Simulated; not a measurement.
Input and command of a calculation (plane waves; scalar-relativistic PAW potentials unless the input names others):

```yaml
crystal:
  lattice:
    - [3.5429516923, 0.0, 0.0]
    - [0.0, 3.5429516923, 0.0]
    - [0.0, 0.0, 11.5300637595]
  atoms:
    - { symbol: Nb, position: [0.5, 0.5, 0.9979830278] }
    - { symbol: Nb, position: [0.5, 0.0, 0.2479830278] }
    - { symbol: Nb, position: [0.0, 0.0, 0.4979830278] }
    - { symbol: Nb, position: [0.0, 0.5, 0.7479830278] }
    - { symbol: As, position: [0.0, 0.0, 0.9180169722] }
    - { symbol: As, position: [0.0, 0.5, 0.1680169722] }
    - { symbol: As, position: [0.5, 0.5, 0.4180169722] }
    - { symbol: As, position: [0.5, 0.0, 0.6680169722] }
basis:
  ecutwfc: "120 eV"
kpoints:
  mp_grid: { grid: [10, 10, 4] }
hamiltonian:
  xc: pbe
scf:
  occupations: { method: gaussian, width: 0.1 }
  max_iter: 60
output:
  forces: true
  eigenvalues: true
  stress: true
```

```bash
dft run input.yaml --threads 1 --pin off --max-ram 2560MiB --backend cpu --events-out ev --progress --plain --runs-dir out
```

Abridged log:
```
Basis set: ecut = 120 eV, 425 PW (Γ), exchange–correlation on 30×30×90 points (8 copies of the dense FFT grid, shifted against one another)
Bands: 68, of which v1, the nominal top of the filled ones, is band 56 counted from 1 (55 counted from 0)
Symmetry: 16 space group operations
k-points: 63 of 400 (time reversal used)
SCF iter   1: F=—  HF=-37373.264311 eV  |F-HF|=—  |Δ(HF+E_count)|=         —  Δρ=2.54e-1  dr2=6.60e1  ethr=1.77e-3  ⟨swp⟩=5.5  Hψ=16436  notcnv=0
SCF iter   2: F=—  HF=-37300.306976 eV  |F-HF|=—  |Δ(HF+E_count)|=    7.30e1  Δρ=1.43e-1  dr2=2.46e1  ethr=1.77e-3  ⟨swp⟩=3.0  Hψ=12703  notcnv=0  defer=288
SCF iter   3: F=—  HF=-37279.593504 eV  |F-HF|=—  |Δ(HF+E_count)|=    2.07e1  Δρ=2.37e-2  dr2=7.91e-1  ethr=1.77e-3  ⟨swp⟩=3.9  Hψ=9409  notcnv=0  defer=290
SCF iter   4: F=—  HF=-37279.281209 eV  |F-HF|=—  |Δ(HF+E_count)|=   3.12e-1  Δρ=4.19e-3  dr2=2.15e-2  ethr=7.06e-4  ⟨swp⟩=2.3  Hψ=8981  notcnv=0  defer=277
SCF iter   5: F=—  HF=-37279.279698 eV  |F-HF|=—  |Δ(HF+E_count)|=   1.51e-3  Δρ=7.57e-4  dr2=8.15e-4  ethr=1.92e-5  ⟨swp⟩=2.0  Hψ=5581  notcnv=0  defer=214
automatic band count: iteration 5 solves 67 bands in place of 68: the levels show a gap, and the empty bands left out lie too high to hold charge; the band table lists the bands solved (type scf.n_extra_bands for more)
SCF iter   6: F=—  HF=-37279.279527 eV  |F-HF|=—  |Δ(HF+E_count)|=   1.71e-4  Δρ=1.46e-4  dr2=4.45e-5  ethr=7.28e-7  ⟨swp⟩=2.0  Hψ=5686  notcnv=0  defer=214
SCF iter   7: F=—  HF=-37279.279435 eV  |F-HF|=—  |Δ(HF+E_count)|=   9.14e-5  Δρ=2.54e-5  dr2=1.24e-6  ethr=3.97e-8  ⟨swp⟩=2.0  Hψ=5343  notcnv=0  defer=214
SCF iter   8: F=-37279.279435 eV  HF=-37279.279435 eV  |F-HF|=7.69e-9  |Δ(HF+E_count)|=   1.72e-7  Δρ=3.74e-6  dr2=2.20e-8  ethr=8.93e-11  ⟨swp⟩=9.9  Hψ=15281  notcnv=0
SCF 1 converged in 8 iterations: F = -37279.279435 eV  dr2 = 2.20e-8
SCF converged after 8 iterations
Free energy (F): -37279.279435 eV
Harris-Foulkes:  -37279.279435 eV  (|F-HF|=7.69e-9)
Internal energy: -37279.275942 eV  (E = F + TS)
E sigma→0 (E₀):  -37279.277689 eV
Entropy (-TS):   -0.003493 eV (-0.437 meV/atom)
Fermi energy:    16.361634 eV
--- Forces (eV/Å), atoms counted from 1 ---
  atom   1  Nb     0.00000000     0.00000000     0.19400845
  atom   2  Nb     0.00000000     0.00000000     0.19400845
  atom   3  Nb     0.00000000     0.00000000     0.19400845
  atom   4  Nb     0.00000000     0.00000000     0.19400845
  atom   5  As     0.00000000     0.00000000    -0.19399640
  atom   6  As     0.00000000     0.00000000    -0.19399640
  atom   7  As     0.00000000     0.00000000    -0.19399640
  atom   8  As     0.00000000     0.00000000    -0.19399640
--- Stress (GPa, compression-positive) ---
      -10.002184       0.000000       0.000000
        0.000000     -10.002184       0.000000
        0.000000       0.000000       9.459334
  P = ⅓ Tr σ = -3.5150 GPa (-35.150 kbar)
```

Question: What is wrong with this input?

Answer: The fault is a cutoff far too low (basis.ecutwfc: 420 → "120 eV", the first being the value of the sound run). Setting it back cures it. The log, from which this was withheld above, says: «Warning: basis.ecutwfc = 120 eV is below the records' recommended 420 eV, and the density's cutoff is lower with it unless basis.ecutrho_ratio is high enough to keep the records' density cutoff: compare with a run at a higher cutoff» The run converged all the same, with an energy at zero smearing 45.0 eV/atom above the reference's, pressure -3.52 GPa, largest force 0.194 eV/Å, no gap on the mesh, so convergence alone doesn't show that an input is right. A reference run on usual settings, whose relaxation ended at this geometry, converged, and the end of its own relaxation has pressure -3.78 GPa, largest force 0.000 eV/Å, no gap on the mesh (its cell was held, or driven to that pressure on purpose).

Time: 6.9 s on 1 thread of Intel(R) Xeon(R) 6975P-C (Granite Rapids), on a shared host, peak memory 0.39 GiB.